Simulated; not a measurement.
Set up this calculation, as the native input.

* Task: single point
* Functional: PBEsol
* Potentials or basis: built-in PAW
* Cutoff: 420 eV (not typed: the program's choice for these potentials)
* k mesh: 10 × 10 × 6
* Occupations: fermi-dirac, width 0.05 eV
* Spin: no spin polarisation

TaTi:

```xyz
2
Lattice="1.6329 -2.2975 0.0000 1.6329 2.2975 0.0000 0.0000 0.0000 4.6841" Properties=species:S:1:pos:R:3 pbc="T T T"
Ta    0.0000    0.0000    0.0000
Ti    1.6329    0.0000    2.3421
```

The cell comes from a database or a generator and needn't be the stable form of this composition.

The input as run:

input.yaml

```yaml
crystal:
  lattice:
    - [1.632875675, -2.29749265, 0.0]
    - [1.632875675, 2.29749265, 0.0]
    - [0.0, 0.0, 4.68412869]
  atoms:
    - { symbol: Ta, position: [0.0, 0.0, 0.0] }
    - { symbol: Ti, position: [0.5, 0.5, 0.5] }
hamiltonian:
  xc: pbesol
  pseudopotentials: { kind: paw }
kpoints:
  mp_grid: { grid: [10, 10, 6] }
scf:
  occupations: { method: fermi_dirac, width: 0.05 }
output:
  forces: true
  stress: true
  eigenvalues: true
```

Potentials or basis: built-in PAW.

Command:

```sh
$ dft run input.yaml --threads 2 --pin off --max-ram 5632MiB --backend cpu --events-out ev --progress --plain --runs-dir out
```

Results of the run:

```json
{"Pressure": "-4.3 GPa", "Band gap on the k mesh": "none (metal or under the smearing width)"}
```

Caveat: the PAW data sets come from PBE, with cores solved anew for the run's functional, which leaves a small shift of forces and pressure.

It took 2.4 s on 2 threads of Arm Neoverse V1 (shared host), peak memory 0.36 GiB.
